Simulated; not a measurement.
A run of the program is set up as follows.

input.yaml

```yaml
crystal:
  lattice:
    - [4.133433, 0.0, 0.0]
    - [0.0, 4.133433, 0.0]
    - [0.0, 0.0, 4.133433]
  atoms:
    - { symbol: Nb, position: [0.0, 0.0, 0.0] }
    - { symbol: Ti, position: [0.5, 0.5, 0.0] }
    - { symbol: Ti, position: [0.5, 0.0, 0.5] }
    - { symbol: Ti, position: [0.0, 0.5, 0.5] }
hamiltonian:
  xc: blyp
  pseudopotentials: { kind: paw }
kpoints:
  mp_grid: { grid: [7, 7, 7] }
scf:
  occupations: { method: fermi_dirac, width: 0.05 }
output:
  forces: true
  stress: true
  eigenvalues: true
  write_density: true
  write_potential: true
  elf: true
  volumetric_format: npy
relax:
  f_tol: 0.01
  max_steps: 40
  cell: { stress_tol: 0.05 }
```

Potentials or basis: built-in PAW.

Command:

```console
$ dft run input.yaml --threads 2 --pin off --max-ram 5632MiB --backend cpu --events-out ev --progress --plain --runs-dir out
```

Problem. What does it give for the relaxed cell?

Solution. a = 4.167 Å, b = 4.167 Å, c = 4.167 Å, α = 90.00°, β = 90.00°, γ = 90.00°.

Problem. Predict the band gap on the k mesh.

Solution. None (metal or under the smearing width).

Problem. Estimate the relaxed volume.

Solution. 18.09 Å³/atom.

Problem. Predict the space group after relaxing (to 0.05 Å).

Solution. Pm-3m (No. 221).

Final structure:
```cif
data_structure
_symmetry_space_group_name_H-M 'P 1'
_symmetry_Int_Tables_number 1
_cell_length_a 4.1673
_cell_length_b 4.1673
_cell_length_c 4.1673
_cell_angle_alpha 90.000
_cell_angle_beta 90.000
_cell_angle_gamma 90.000
_cell_volume 72.37
loop_
_atom_site_label
_atom_site_type_symbol
_atom_site_fract_x
_atom_site_fract_y
_atom_site_fract_z
_atom_site_occupancy
Nb1 Nb 0.00000 0.00000 0.00000 1
Ti1 Ti 0.50000 0.50000 0.00000 1
Ti2 Ti 0.50000 0.00000 0.50000 1
Ti3 Ti 0.00000 0.50000 0.50000 1
```

Caveat: the PAW data sets come from PBE, with cores solved anew for the run's functional, which leaves a small shift of forces and pressure.

Time and hardware: the BLYP cell relaxation behind this (4 atoms in its input) took 8.5 s on 2 threads of Arm Neoverse V1, with a peak memory of 0.34 GiB. The host was shared with other jobs. The program was a development build.
